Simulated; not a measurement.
Ta2O5: the effect of Hubbard term

Crystal: Ta2O5.

```
CELL_PARAMETERS angstrom
3.84141 0.00000 0.00000
0.00000 3.86272 0.00000
-1.81894 0.00000 6.52896
ATOMIC_POSITIONS crystal
Ta 0.35047 0.00000 0.20869
Ta 0.64953 0.00000 0.79131
O 0.50000 0.00000 0.50000
O 0.81024 0.00000 0.12938
O 0.18976 0.00000 0.87062
O 0.33788 0.50000 0.20167
O 0.66212 0.50000 0.79833
```

The cell comes from a database or a generator and needn't be the stable form of this composition.

Alike in all runs:

| Item | Value |
| --- | --- |
| Program | unnamed code |
| Task | density of states |
| Functional | PBE |
| Potentials or basis | built-in PAW |
| Cutoff | 420 eV (not typed: the program's choice for these potentials) |
| k mesh | 5 × 5 × 3 |
| Occupations | fermi-dirac, width 0.05 eV |
| Spin | no spin polarisation |
| Hubbard projectors | ortho-atomic (the default) |
| Double counting | fll (the default) |

| Hubbard term | gap on the mesh (eV) | pressure (GPa) | largest force (eV/Å) |
| --- | --- | --- | --- |
| none | 2.39 | 4.2 | 0.06 |
| Ta d U = 2 eV | 2.62 | 5.1 | 0.02 |
| Ta d U = 3 eV | 2.75 | 5.5 | 0.04 |
| Ta d U = 4 eV | ? | ? | ? |
| Ta d U = 5 eV | 3.03 | 6.6 | 0.10 |
| Ta d U = 6 eV | 3.19 | 7.2 | 0.13 |
| Ta d U = 8 eV | 3.55 | 8.5 | 0.20 |

Q: What does the run with Hubbard term Ta d U = 4 eV give?

A: gap on the mesh 2.88 eV; pressure 6.1 GPa; largest force 0.07 eV/Å.

Worked out: A parabola through the other rows of the gap on the mesh, of slope 0.144 eV per eV there, gives 2.88 eV, against the run's 2.88. A parabola through the other rows of the pressure, of slope 0.536 GPa per eV there, gives 6.1 GPa, against the run's 6.1. A parabola through the other rows of the largest force, of slope 0.02 eV/Å per eV there, gives 0.06 eV/Å, against the run's 0.07.

Caveats: odd divisions of the mesh miss points on the zone boundary, where band edges often lie, so the gap on the mesh can be too wide; spin-orbit coupling is left out, which moves the levels of the heavy elements; the density of states is complete only up to the lowest level of the last band computed.

A k mesh can miss the band edges.

A gap of «none» marks a metal or a gap under the smearing width.

Time and hardware: 7 timed runs behind this (inputs of 7 atoms) took 4.8 to 6 s of wall time each (median 5.9 s), on 4 threads of Arm Neoverse V1. Launch command: `dft run input.yaml --threads 4 --pin off --max-ram 11264MiB --backend cpu --events-out ev --progress --plain --runs-dir out`. The hosts were shared with other jobs. The program was a development build.
